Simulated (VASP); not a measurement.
# Surface energy: which SCF threshold EDIFF (eV) is enough?

VASP 6.6.1, surface energy. Wanted: surface energy, atoms not relaxed within 0.02 J/m²; face levels within 0.04 eV.

Each entry is the loosest tested value from which on all tighter ones lie within half of the tolerance of the tightest run of that material's series.

In 8 of the 9 materials the face levels asks for a tighter value than the surface energy, atoms not relaxed, in 1 it is the other way round.

| Material | Functional | Surface energy, atoms not relaxed: SCF threshold EDIFF (eV) | Face levels: SCF threshold EDIFF (eV) |
|---|---|---|---|
| HfO₂ (slab) | PBE | ≤ 0.001 | 1e-5 |
| ZnO (slab) | r2SCAN | 0.0001 | ≤ 0.001 |
| Ge (slab) | PBE | ≤ 0.001 | 1e-5 |
| MgO (slab) | r2SCAN | ≤ 0.001 | 0.0001 |
| LiF (slab) | PBE | ≤ 0.001 | 0.0001 |
| CsBr (slab) | LDA | ≤ 0.001 | 0.0001 |
| SrO (slab) | PBE | ≤ 0.001 | 0.0001 |
| Ca (slab) | LDA | ≤ 0.001 | 0.0001 |
| Ru (slab) | revPBE | ≤ 0.001 | 1e-5 |

A ≤ means that even the loosest run tried was enough; a > means that the value before the tightest run was still off, so the need isn't settled.

Cost: 9 timed runs behind this (inputs of 7 to 24 atoms) took 11 min to 2.1 h of wall time each (median 32 min), on 4 to 8 MPI ranks of various AMD EPYC and Intel Xeon processors. The hosts were shared with other jobs, which can slow a run.
